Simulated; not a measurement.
# Will it converge? Ni

System: Ni, a measured crystal structure (space group Fm-3m); the cell holds 1 atom. The computed pressure is over 10 GPa in size, so the cell is far from the computed equilibrium volume. Source: COD entry 9013032; the sample's temperature and pressure aren't taken into account, and it need not be the stable phase.

```
Ni
1.0
     0.00000    1.79750    1.79750
     1.79750    0.00000    1.79750
     1.79750    1.79750    0.00000
Ni
1
Direct
  0.00000 0.00000 0.00000
```

Site labels below count the atoms in this order, from 1.

Theory: DFT, r2SCAN, PAW, plane waves, scalar-relativistic.

* Plane-wave cutoff: 500 eV
* k-point mesh: 13×13×13 (Γ-centred)
* Occupations: Fermi–Dirac smearing, 0.05 eV
* Valence electrons: 18
* Spin: collinear, starting moments Ni1 2.00 μB

Site moments are integrals over atomic spheres and don't add up to the total.

The starting density is a sum of atomic densities. β is the mixing step of the charge; the magnetisation has a step of its own, which the program sets unless it is named.

r2SCAN tends to overstate moments and magnetic energies in itinerant metals. With one magnetic atom in the cell its copies can only be parallel; orders in a larger cell may lie lower. Only one magnetic start was run, with no search, so the state need not be the lowest.

Default run: converged in 14 iterations, spin-polarised, site moments Ni1 0.89 μB, total 0.81 μB per cell, no gap on the k-mesh. The search for lower states is off, and runs that name a mixer don't switch to direct minimisation.

Outcome with linear mixing, β 0.4, Kerker (limit 50 iterations)?

Converged in 30 iterations: the same free energy.

Outcome with cutoff 120 eV (limit 50 iterations)?

Converged in 16 iterations: free energy shifted by +281793 meV/atom, so these numbers say nothing of the material, pressure -236.7 GPa against -16.6, moments Ni1 0.00 μB against Ni1 0.89.

Change to 1 band beyond the filled ones (limit 50 iterations). Does it converge, and to what?

Converged in 14 iterations: the same free energy.

What happens with Broyden, β 0.9, history 8, no preconditioner (limit 50 iterations)?

Converged in 14 iterations: the same free energy.

Change to Broyden, β 3.0, history 8 (limit 50 iterations). Does it converge, and to what?

Input refused. invalid value for `scf.mixing.beta`: must be finite and in (0, 1]; got 3

Rank these settings by the iterations they needed, fewest first.
A. Broyden, β 0.4, magnetisation mixing 0.4
B. linear mixing, β 0.4, Kerker
C. Broyden, β 0.9, history 8, no preconditioner

A (12), C (14), B (30).

The run was started with:
```sh
dft run input.yaml --threads 2 --pin off --max-ram 5120MiB --backend cpu --events-out ev --progress --plain --runs-dir out
```

Machine: 2 threads of Arm Neoverse V2, on a shared host.

About how long does the default run take there, and how much memory does it need?

3 s, 0.31 GiB (14 iterations, 84 k-points after symmetry).
